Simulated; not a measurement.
**YbP: single point with PBE**

YbP:

```
Yb P
1.0
     0.00000    2.77575    2.77575
     2.77575    0.00000    2.77575
     2.77575    2.77575    0.00000
Yb P
1 1
Direct
  0.50000 0.50000 0.50000
  0.00000 0.00000 0.00000
```

```json
{
  "Program": "unnamed code",
  "Task": "single point",
  "Functional": "PBE",
  "Potentials or basis": "built-in PAW",
  "Cutoff": "420 eV (not typed: the program's choice for these potentials)",
  "k mesh": "8 × 8 × 8",
  "Occupations": "gaussian, width 0.02 eV",
  "Spin": "collinear spin, ferromagnetic start",
  "Starting moments": "[1.0, 0.0] μB"
}
```

| Quantity | Value |
| --- | --- |
| Pressure | 2.3 GPa |
| Band gap on the k mesh | none (metal or under the smearing width) |
| Net moment | 0.23 μB per cell |
| Absolute moment | 0.23 μB per cell |
| Site moments | Yb +0.20; P +0.02 μB |

Levels at points of the mesh, in eV from the Fermi level:
Spin up:
| k point | band 13 | band 14 | band 15 | band 16 | band 17 | band 18 |
| --- | --- | --- | --- | --- | --- | --- |
| (0.00, 0.00, 0.00) | 1.46 | 1.46 | 1.46 | 2.85 | 2.85 | 2.85 |
| (0.00, 0.00, -0.50) | -0.45 | -0.39 | -0.35 | 4.96 | 6.23 | 6.30 |
| (0.00, -0.50, -0.50) | -0.34 | 0.40 | 0.40 | 0.56 | 4.58 | 5.14 |
Spin down:
| k point | band 10 | band 11 | band 12 | band 13 | band 14 | band 15 | band 16 | band 17 | band 18 | band 19 |
| --- | --- | --- | --- | --- | --- | --- | --- | --- | --- | --- |
| (0.00, 0.00, 0.00) | -0.24 | -0.24 | -0.24 | 1.52 | 1.52 | 1.52 | 2.87 | 2.87 | 2.87 | 3.80 |
| (0.00, 0.00, -0.50) | -0.33 | -0.33 | -0.30 | -0.30 | -0.24 | -0.22 | 4.99 | 6.25 | 6.32 | 6.32 |
| (0.00, -0.50, -0.50) | -0.30 | -0.29 | -0.29 | -0.21 | 0.49 | 0.49 | 0.58 | 4.61 | 5.17 | 7.43 |

Wall time 5.1 s on 2 threads of AMD EPYC 7R43 64-Core Processor (Zen 3), on a shared host, peak memory 0.43 GiB.

Caveat: spin-orbit coupling is left out, which moves the levels of the heavy elements; without U or exact exchange the f levels are misplaced, which can close gaps and shift moments and volumes. The state reached can hang on the start; a lower one may exist.
